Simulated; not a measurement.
# Field gradients at the nuclei in NaH3O2

The cell is a computed structure from the Materials Project (it need not be an observed phase), atoms as given.

```
Na H O
1.0
     6.00177    0.00000    0.00000
     0.00000   11.25302    0.00000
     0.00000    0.00000    6.11647
Na H O
8 24 16
Direct
  0.69959 0.55593 0.85811
  0.19959 0.94407 0.14189
  0.80041 0.44407 0.35811
  0.30041 0.05593 0.64189
  0.30041 0.44407 0.14189
  0.80041 0.05593 0.85811
  0.19959 0.55593 0.64189
  0.69959 0.94407 0.35811
  0.87274 0.71323 0.56794
  0.37274 0.78677 0.43206
  0.62726 0.28677 0.06794
  0.12726 0.21323 0.93206
  0.12726 0.28677 0.43206
  0.62726 0.21323 0.56794
  0.37274 0.71323 0.93206
  0.87274 0.78677 0.06794
  0.43166 0.86557 0.71658
  0.93166 0.63443 0.28342
  0.06834 0.13443 0.21658
  0.56834 0.36557 0.78342
  0.56834 0.13443 0.28342
  0.06834 0.36557 0.71658
  0.93166 0.86557 0.78342
  0.43166 0.63443 0.21658
  0.60149 0.62996 0.43099
  0.10149 0.87004 0.56901
  0.89851 0.37004 0.93099
  0.60149 0.87004 0.93099
  0.39851 0.37004 0.56901
  0.89851 0.12996 0.43099
  0.10149 0.62996 0.06901
  0.39851 0.12996 0.06901
  0.55607 0.11883 0.12152
  0.85370 0.87093 0.03627
  0.14630 0.37093 0.46373
  0.64630 0.12907 0.53627
  0.64630 0.37093 0.03627
  0.14630 0.12907 0.96373
  0.85370 0.62907 0.53627
  0.35370 0.87093 0.46373
  0.44393 0.88117 0.87848
  0.94393 0.61883 0.12152
  0.05607 0.11883 0.37848
  0.55607 0.38117 0.62152
  0.44393 0.61883 0.37848
  0.05607 0.38117 0.87848
  0.94393 0.88117 0.62152
  0.35370 0.62907 0.96373
```

Atom numbers follow the list; atoms alike are taken as one site, whose name carries the number of the first.

Method: Kohn–Sham DFT, PBE, plane waves and PAW, scalar-relativistic, 420 eV cutoff, Γ-centred 4×2×4 k-points, Fermi–Dirac smearing 0.02 eV.

C_Q = eQV_zz/h, which is 24.18 MHz for Q = 1 b and V_zz = 10²¹ V/m²; η = (V_xx − V_yy)/V_zz. Directions are in the Cartesian axes of the cell vectors above, for the atom listed; none is given where the gradient is under 0.02 or η is above 0.95.

Task: Which values are expected at the nuclei?

Result: 

```csv
site,first atom,first shell,V_zz (10²¹ V/m²),η,"direction of V_zz (x, y, z)"
Na,1,6 O at 2.29–2.91 Å; also 1 Na at 3.22 Å,0.85,0.74,-0.15 0.98 0.16
H9,9,1 O at 0.97 Å; also 1 O at 1.97 Å,3.99,0.01,0.12 0.97 0.21
H17,17,1 O at 1.01 Å; also 1 O at 1.62 Å,2.49,0.09,0.05 0.20 0.98
H25,25,1 O at 1.01 Å; also 1 O at 1.64 Å,2.54,0.08,0.94 0.13 0.31
O33,33,"2 H at 1.01 Å, 1 Na at 2.29 Å; also 1 H at 1.97 Å, 2 Na at 2.59–2.91 Å",10.32,0.92,0.62 0.03 0.78
O34,34,"1 H at 0.97 Å; also 2 H at 1.62–1.64 Å, 3 Na at 2.32–2.37 Å",10.83,0.03,-0.13 0.96 -0.23
```

At H9, H17 and H25 V_zz points along its bond to O (within 3°) in each case. At O34 V_zz points along its bond to H (within 3°).

The largest force is 0.3 eV/Å, so the atoms aren't at the calculated equilibrium and relaxing them would move these values. The lattice is static: at room temperature water may turn and average the couplings of its hydrogen.

The run took 1.9 min of wall time (1.9 min of CPU time) and 1.1 GiB at its peak, on 1 thread of Arm Neoverse V1 (aarch64; 8 cores open to the job, memory cap 3.0 GiB, no GPU), a shared host with a load of 0.3 a core.
